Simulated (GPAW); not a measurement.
Write an ASE script for GPAW 26.7.0 that does the following.

| Item | Value |
| --- | --- |
| Task | relaxation of cell and atoms |
| Functional | RPBE |
| Potentials or basis | the program's PAW data sets (release 1.2.1) made for this functional |
| Cutoff | 600 eV |
| Basis | pw |
| k mesh | 8 × 8 × 8 |
| Occupations | fermi-dirac, width 0.05 eV |
| Spin | no spin polarisation |
| Target pressure | -2 GPa |
| Maxiter | 150 |
| Optimizer | LBFGS |
| Fmax | 0.05 eV/Å |
| Max steps | 60 |
| Target pressure | -2 GPa |
| Convergence | density=1e-06 energy=1e-06 eigenstates=1e-10 |

The system is Ge.

```
Ge
1.0
    -2.57449    2.57449    1.39741
     2.57449   -2.57449    1.39741
     2.57449    2.57449   -1.39741
Ge
2
Direct
  0.50000 0.50000 0.00000
  0.25000 0.75000 0.50000
```

This isn't the form of Ge at room conditions, which is diamond.

One way to write it, as run:

run.py

```python
from ase.filters import FrechetCellFilter
from ase.io import write
from ase.optimize import LBFGS
from ase.spacegroup import crystal
from ase.units import GPa
from gpaw import GPAW, PW

# Ge 4b
atoms = crystal(['Ge'],
                basis=[[0.0, 0.0, 0.5]],
                spacegroup=141, setting=1,  # I4_1/amd
                cellpar=[5.14897944, 5.14897944, 2.79482529, 90.0, 90.0, 90.0],
                primitive_cell=True)

calc = GPAW(mode=PW(600),
            xc='RPBE',
            kpts={'size': (8, 8, 8), 'gamma': True},
            occupations={'name': 'fermi-dirac', 'width': 0.05},
            nbands=11,
            convergence={'density': 1e-06, 'energy': 1e-06, 'eigenstates': 1e-10},
            maxiter=150,
            txt='gpaw.txt')
atoms.calc = calc
opt = LBFGS(FrechetCellFilter(atoms, scalar_pressure=-2 * GPa), trajectory='relax.traj', logfile='-')
done = opt.run(fmax=0.05, steps=60)
calc.write('gs.gpw')
write('result.traj', atoms)
print('Converged:', done)
print('Cell:', atoms.cell.cellpar().round(4))
print('Volume:', round(atoms.get_volume(), 4))
print(atoms.get_scaled_positions().round(5))
```

Potentials or basis: the program's PAW data sets (release 1.2.1) made for this functional, pw.

The run is started by

```bash
$ OMP_NUM_THREADS=1 python run.py
```

It gave:

```json
{"Relaxed volume": "20.60 Å³/atom", "Relaxed cell": "a = 3.983 Å, b = 3.983 Å, c = 3.983 Å, α = 98.38°, β = 98.38°, γ = 135.11°", "Space group after relaxing (to 0.05 Å)": "I4_1/amd (No. 141)", "Energy change on relaxing (the enthalpy is what falls)": "-21.1 meV/atom", "Ionic steps": "8", "Pressure after relaxing": "-2.1 GPa", "Band gap on the k mesh": "none (metal or under the smearing width)"}
```

Caveat: the real-space grid changes only in steps as the cell moves.

Wall time 2.5 min on 1 thread of Arm Neoverse V1, with other jobs on the host, peak memory 0.23 GiB.
